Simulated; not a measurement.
# Does this entry for Ba3V2O8 lie near equilibrium?

The cell is an entry of the Crystallography Open Database (COD), taken as it stands.

```cif
data_Ba3V2O8
_symmetry_space_group_name_H-M 'R-3m:H'
_symmetry_Int_Tables_number 166
_cell_length_a 5.7907
_cell_length_b 5.7907
_cell_length_c 21.3210
_cell_angle_alpha 90.000
_cell_angle_beta 90.000
_cell_angle_gamma 120.000
loop_
_atom_site_label
_atom_site_type_symbol
_atom_site_symmetry_multiplicity
_atom_site_Wyckoff_symbol
_atom_site_fract_x
_atom_site_fract_y
_atom_site_fract_z
Ba1 Ba 3 a 0.0000 0.0000 0.0000
Ba2 Ba 6 c 0.0000 0.0000 0.2053
V V 6 c 0.0000 0.0000 0.4076
O6 O 6 c 0.0000 0.0000 0.3280
O8 O 18 h 0.1622 0.8378 0.5642
```

One atom of each set is listed; the run and its k-mesh use a cell of 13 atoms with edges of 7.85, 7.85, 7.85 Å.

Method: Kohn–Sham DFT, PBE, plane waves and PAW, scalar-relativistic, 420 eV cutoff, Γ-centred 4×4×4 k-points, Fermi–Dirac smearing 0.02 eV.

Problem. Do the atoms and the cell lie near the calculated equilibrium?

Solution. Not quite. The largest force is 0.76 eV/Å, on atom 5 (V: 4 O at 1.70–1.73 Å), and the pressure is 1.3 GPa. Relaxing the atoms is still advisable, since electric field gradients respond to shifts of a few hundredths of an ångström.

A run of the calculation behind this (13 atoms in its input) took 14 s (wall time) on one thread of Intel Xeon Platinum 8488C (Sapphire Rapids). Launch command: `dft run input.yaml --threads 1 --pin off --max-ram 2560MiB --backend cpu --events-out ev --progress --plain --runs-dir out`. The host was shared with other jobs. The program was a development build.
